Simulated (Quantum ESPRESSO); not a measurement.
SnS2 (Berndtite-2T):

```
Sn S
1.0
     3.63900    0.00000    0.00000
    -1.81950    3.15147    0.00000
     0.00000    0.00000    5.86800
Sn S
1 2
Cartesian
  0.0000 0.0000 0.0000
  1.8195 1.0505 4.4010
  0.0000 2.1010 1.4670
```

Program: Quantum ESPRESSO 7.5. Alike in all runs: task dielectric tensor; no spin polarisation; cell as given; cutoff (eV) 925; smearing fermi-dirac 0.05 eV; the mesh is coarse, so values aren't converged.

Problem. Order these runs on this cell by their pressure, lowest first.
A. level LDA; potentials or basis GBRV 1.5 LDA; k mesh 4 × 4 × 2, shifted; form of the LDA correlation PZ81
B. level BLYP; potentials or basis GBRV 1.5 PBE; k mesh 4 × 4 × 2, shifted
C. level LDA; potentials or basis GBRV 1.5 LDA; k mesh 2 × 2 × 2, shifted; form of the LDA correlation PZ81
D. level PBEsol; potentials or basis GBRV 1.5 PBEsol; k mesh 4 × 4 × 2, shifted

Solution. A (-0.3 GPa), D (1.5 GPa), C (4.4 GPa), B (9.1 GPa).

Caveats: all runs use coarse meshes; this functional lacks dispersion, which binds the layers, so the pressure and a relaxed spacing across them are unreliable (some runs); the cell is more than 3 GPa from zero pressure, which shifts response properties (some runs); the potentials were made for another functional, which shifts forces and pressure (some runs).

Runs at the PBE level aren't shown here.

Run times: 4 timed runs behind this (inputs of 3 atoms) took 4 to 10 min of wall time each, on one thread of Intel Xeon at 2.5 GHz (Skylake/Cascade Lake). The hosts were shared, so the times are rough.
